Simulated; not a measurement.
## CaAgAs: single run

input.yaml:

```yaml
crystal:
  lattice:
    - [7.317922, 0.0, 0.0]
    - [-3.658961, 6.337509, 0.0]
    - [0.0, 0.0, 4.337524]
  atoms:
    - { symbol: Ag, position: [0.2492, 0.0, 0.0] }
    - { symbol: Ag, position: [0.7508, 0.7508, 0.0] }
    - { symbol: Ag, position: [0.0, 0.2492, 0.0] }
    - { symbol: Ca, position: [0.5854, 0.0, 0.5] }
    - { symbol: Ca, position: [0.4146, 0.4146, 0.5] }
    - { symbol: Ca, position: [0.0, 0.5854, 0.5] }
    - { symbol: As, position: [0.3333, 0.6667, 0.0] }
    - { symbol: As, position: [0.6667, 0.3333, 0.0] }
    - { symbol: As, position: [0.0, 0.0, 0.5] }
  symmetry: { tolerance: 0.0003 }
kpoints:
  mp_grid: { grid: [3, 3, 4], shift: [0, 0, 0] }
magnetization:
  spin_polarized: false
scf:
  occupations: { method: fermi_dirac }
hamiltonian:
  pseudopotentials: { kind: paw }
  xc: pbe
basis:
  ecutwfc: "450 eV"
output:
  forces: true
  stress: true
  eigenvalues: true
  write_density: true
  write_potential: true
  elf: true
  volumetric_format: npy
```

Launch command:

```bash
dft run input.yaml --threads 1 --pin off --max-ram 2560MiB --backend cpu --events-out ev --progress --plain --runs-dir out
```

Origin of the cell: a database entry, scaled a little.

The smearing width isn't typed, so it takes its default of 0.1 eV.

Output (shortened):

```
Warning: the atoms were moved onto the symmetric positions of the space group found under crystal.symmetry.tolerance 3.0e-4 (fractional; no operation is sought that the atoms, as they stand i […]
Pseudopotentials: kind: paw
Pseudopotential: Ag, paw, valence charge 19, recommended cutoff 420 eV (normal), Ag.paw
Pseudopotential: Ca, paw, valence charge 10, recommended cutoff 420 eV (normal), Ca.paw
Pseudopotential: As, paw, valence charge 15, recommended cutoff 420 eV (normal), As.paw
Functional definition: PBE
  exchange = pbe_x(kappa = kappa, mu = beta*pi^2/3)
  correlation = pbe_c(beta = beta)
Crystal: 9 atoms, lattice volume = 201.163 Å³
Basis set: ecut = 450 eV, 4395 PW (Γ), exchange–correlation on 108×108×64 points (8 copies of the dense FFT grid, shifted against one another)
Bands: 80, of which v1, the nominal top of the filled ones, is band 66 counted from 1 (65 counted from 0)
Symmetry: 12 space group operations
[… 8 lines left out …]
Initial density: superposition of atomic densities (neutral atoms: chi_scale 0, normalization atom), corrected by the library's trained network
Functional: x = pbe(κ = 0.804, μ = 0.219515), c = pbe(β = 0.066725)
SCF iter   1: F=—  HF=-42797.707714 eV  Δρ=1.02e-3  dr2=2.07e-3
SCF iter   2: F=—  HF=-42797.709585 eV  Δρ=6.56e-4  dr2=1.12e-3  defer=1
SCF iter   3: F=—  HF=-42797.709647 eV  Δρ=2.99e-4  dr2=2.05e-4  defer=1
SCF iter   4: F=—  HF=-42797.709679 eV  Δρ=1.37e-4  dr2=3.79e-5  defer=1
SCF iter   5: F=—  HF=-42797.709728 eV  Δρ=5.54e-5  dr2=8.72e-6  defer=1
SCF iter   6: F=—  HF=-42797.709727 eV  Δρ=1.13e-5  dr2=5.61e-7  defer=1
SCF iter   7: F=-42797.709727 eV  HF=-42797.709727 eV  Δρ=5.37e-6  dr2=9.13e-8
SCF 1 converged in 7 iterations: F = -42797.709727 eV  dr2 = 9.13e-8
SCF converged after 7 iterations
Free energy (F): -42797.709727 eV
Harris-Foulkes:  -42797.709727 eV  (|F-HF|=7.99e-8)
Internal energy: -42797.701897 eV  (E = F + TS)
E sigma→0 (E₀):  -42797.705812 eV
Entropy (-TS):   -0.007830 eV (-0.870 meV/atom)
Fermi energy:    11.195176 eV
--- Per-component energies (eV) ---
  E_band       = -2033.219309
  E_kinetic    = 2725.441980
  E_local      = -16256.604811  (includes V_loc(G=0)·N_el)
  E_nonlocal   = -1580.168201
  E_hartree    = 7635.529745
  E_xc         = -1205.165238
  E_vxc        = -1457.757730  (∫ρ·V_xc dr)
  E_paw        = -19788.451268  (= ΣΔE_a)
  E_vpaw       = -735.163625  (= ΣTr[D̂ρ^β])
  E_aug_tail   = 0.000705  (compensation charges beyond the density's cutoff)
  E_ewald      = -14328.284809
  E_smearing   = -0.007830  (= −TS)
  Σ components = -42797.709727   (vs F -42797.709727, Δ=0.00e0)
--- Forces (eV/Å), atoms counted from 1 ---
  atom   1  Ag     0.055907     0.000000     0.000000
  atom   2  Ag    -0.027953    -0.048417     0.000000
  atom   3  Ag    -0.027953     0.048417     0.000000
  atom   4  Ca     0.048814     0.000000     0.000000
  atom   5  Ca    -0.024407    -0.042274     0.000000
  atom   6  Ca    -0.024407     0.042274     0.000000
  atom   7  As    -0.000000    -0.000000     0.000000
  atom   8  As    -0.000000     0.000000     0.000000
  atom   9  As    -0.000000    -0.000000     0.000000
  max |Σ_I F_I| component: 2.43e-17 eV/Å
--- Stress (GPa, compression-positive) ---
       -1.550017      -0.000000       0.000000
       -0.000000      -1.550017       0.000000
        0.000000       0.000000      -1.340008
  P = ⅓ Tr σ = -1.4800 GPa (-14.800 kbar)
```

The run took 21 s on 1 thread of Arm Neoverse V1, on a shared host, peak memory 0.48 GiB, from the program's own first density.
